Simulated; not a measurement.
RbHoSe2: equation of state with PBE

The system is RbHoSe2.

```
Ho Rb Se
1.0
     2.09345    1.20865    7.88400
    -2.09345    1.20865    7.88400
     0.00000   -2.41731    7.88400
Ho Rb Se
1 1 2
Direct
  0.50000 0.50000 0.50000
  0.00000 0.00000 0.00000
  0.76761 0.76761 0.76761
  0.23239 0.23239 0.23239
```

```json
{
 "Program": "unnamed code",
 "Task": "equation of state",
 "Functional": "PBE",
 "Potentials or basis": "built-in PAW",
 "Cutoff": "420 eV",
 "Density cutoff": "1680 eV",
 "k mesh": "8 × 8 × 8",
 "Occupations": "fermi-dirac, width 0.05 eV",
 "Spin": "collinear spin, ferromagnetic start",
 "Starting moments": "[4.0, 0.0, 0.0, 0.0] μB"
}
```

The equilibrium volume is 31.06 Å³/atom and the bulk modulus at fixed shape and positions is 40 GPa. The pressure derivative of the bulk modulus is 4.4.

Energy against volume, from the lowest point:
```
volume (Å³/atom)  energy (meV/atom)
          28.127              41.22
          28.726              25.15
          29.324              13.39
          29.923               5.54
          30.521               1.19
          31.120               0.00
          31.718               1.66
```

All runs of the series together: 7.6 min on 2 threads of Intel(R) Xeon(R) Processor @ 2.70GHz, on a shared host.

Caveat: the cell was scaled at fixed shape and fractional positions, which overstates the stiffness of a crystal with free parameters, most of all of layers and chains; without U or exact exchange the f levels are misplaced, which can close gaps and shift moments and volumes. The state reached can hang on the start; a lower one may exist.
